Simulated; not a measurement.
KCrO2 (R-3m), DFT, PBE, PAW with the program's default frozen-core files, scalar-relativistic.

Command: `dft run input.yaml --threads 2 --pin off --max-ram 6144MiB --backend cpu --events-out ev --progress --plain --runs-dir out`

```yaml
crystal:
  lattice:
    - [1.522125, 0.8787992785, 5.9640666667]
    - [-1.522125, 0.8787992785, 5.9640666667]
    - [0.0, -1.757598557, 5.9640666667]
  atoms:
    - { symbol: K, position: [0.0, 0.0, 0.0] }
    - { symbol: Cr, position: [0.5, 0.5, 0.5], spin: 2.4 }
    - { symbol: O, position: [0.2241, 0.2241, 0.2241] }
    - { symbol: O, position: [0.7759, 0.7759, 0.7759] }
magnetization:
  spin_polarized: true
kpoints:
  mp_grid: { grid: [12, 12, 12] }
scf:
  occupations: { method: tetrahedron }
  lower_state_search: "off"
hamiltonian:
  xc: pbe
  pseudopotentials: { kind: paw }
output:
  forces: true
  stress: true
  eigenvalues: true
  eigenstates:
    nscf_kmesh: { grid: [12, 12, 12] }
    top_band: c45
    magnetocrystalline_anisotropy: {}
```

Q: How does this run end?

A: The program refused the input. The force-theorem output refuses tetrahedron occupations.
```
Error: output.eigenstates.magnetocrystalline_anisotropy with scf.occupations.method: tetrahedron|tetrahedron_uncorrected — the magnetisation that the coupling raises across the run's is a sum over pairs of states by fillings that are a function of the level alone, which those of the tetrahedra are not; fill the bands by a smearing, or drop magnetocrystalline_anisotropy
```

Timing: the run behind this (4 atoms in its input) lasted 0.03 s of wall time on 2 threads of Arm Neoverse V2. The host was shared, so the time is rough. The program was a development build.
